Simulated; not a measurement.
# Calculated gradients around a point defect for Cu2O with Na replacing Cu

Defect: Na replacing Cu, neutral cell, 24 atoms; a supercell of Cu2O (cuprite type, Pn-3m) built from an entry of the Crystallography Open Database (COD), with the ions relaxed around the defect (PBE).

Space group R-3m:H (No. 166); a = 12.0491, c = 7.3785 Å, γ = 120.00°.

```
site  Wyckoff  site symmetry       x       y       z
  Na       3a            -3m  0.0000  0.0000  0.0000
 Cu2       9e           .2/m  0.6667  0.8333  0.3333
 Cu5      18h             .m  0.9165  0.0835  0.3493
 Cu6      18f             .2  0.2573  0.2573  0.0000
 O17       6c             3m  0.0000  0.0000  0.7206
 O18      18h             .m  0.6703  0.8352  0.0833
```

One atom of each set is listed; the run and its k-mesh use a cell of 24 atoms with edges of 7.38, 7.38, 7.38 Å.

Method: Kohn–Sham DFT, PBE, plane waves and PAW, scalar-relativistic, 420 eV cutoff, Γ-centred 3×3×3 k-points, Fermi–Dirac smearing 0.01 eV.

Conventions: |V_zz| ≥ |V_yy| ≥ |V_xx|, η = (V_xx − V_yy)/V_zz, C_Q = eQV_zz/h.

Moments used: Q(23Na) = 104.0 mb; Q(17O) = -25.58 mb; Q(63Cu) = -220.0 mb.

The last gradient column comes from a run on the pure host: its own cell of 6 atoms at the same lattice, PBE, 8×8×8 k-points, ions relaxed with PBE. Small differences can come from the two k-meshes. Its pressure is 3 GPa.

Q: List the sites by distance from the defect with their parameters.

A: The run is not spin-polarised.

```json
{"site": "Na", "atoms alike": "1", "distance (Å)": "0.00", "to the next image (Å)": "7.38", "V_zz (10²¹ V/m²)": "-4.96", "η": "0.00", "C_Q (MHz)": "-12.5", "V_zz (η) in the pure host": "Cu -5.30 (0.00)"}
{"site": "O17", "atoms alike": "2", "distance (Å)": "2.06", "to the next image (Å)": "5.32", "V_zz (10²¹ V/m²)": "-7.28", "η": "0.00", "C_Q (MHz)": "4.51", "V_zz (η) in the pure host": "0.00"}
{"site": "Cu6", "atoms alike": "6", "distance (Å)": "3.10", "to the next image (Å)": "5.17", "V_zz (10²¹ V/m²)": "-5.49", "η": "0.19", "C_Q (MHz)": "29.2", "V_zz (η) in the pure host": "-5.30 (0.00)"}
{"site": "Cu5", "atoms alike": "6", "distance (Å)": "3.11", "to the next image (Å)": "5.11", "V_zz (10²¹ V/m²)": "-6.00", "η": "0.25", "C_Q (MHz)": "31.9", "V_zz (η) in the pure host": "-5.30 (0.00)"}
{"site": "O18", "atoms alike": "6", "distance (Å)": "3.49", "to the next image (Å)": "4.67", "V_zz (10²¹ V/m²)": "0.80", "η": "0.62", "C_Q (MHz)": "-0.494", "V_zz (η) in the pure host": "0.00"}
{"site": "Cu2", "atoms alike": "3", "distance (Å)": "4.26", "to the next image (Å)": "4.26", "V_zz (10²¹ V/m²)": "-5.52", "η": "0.27", "C_Q (MHz)": "29.3", "V_zz (η) in the pure host": "-5.30 (0.00)"}
```

Against the pure host, among the host's own atoms, the gradient tensor moves most on O17 at 2.06 Å, by 7.28 along its most changed direction (V_zz from 0.00 to -7.28); on Cu2, the farthest listed (4.26 Å), it moves by 0.85.

The impurity has 2 O at 2.06 Å, angle 180°.

The defect repeats with the cell of 24 atoms, so it feels its images. Cu2 lies about as near to a second image as to the first, so V_zz and η there (zeros too) aren't those beside a lone defect. The relaxation keeps the site symmetry -3m of the start, so the impurity can't leave its site, and an angle of 180° at it is imposed, not found; a start off the site could end lower. Semilocal functionals underestimate gradients at Cu(I) with two or three neighbours, in Cu₂O by a fifth to nearly a half. With a gap of 0.6 eV on this mesh, small gradients can still move by 0.1 × 10²¹ V/m² or more as the k-mesh gets denser. The cell keeps the host's lattice, and with the defect in it the PBE pressure is 6 GPa.

The relaxation (6 steps) took 3.8 min of wall time (3.8 min of CPU time) and 0.87 GiB at its peak, on 1 thread of Arm Neoverse V1 (aarch64; 8 cores open to the job, memory cap 3.0 GiB, no GPU), a shared host with a load of 0.4 a core.
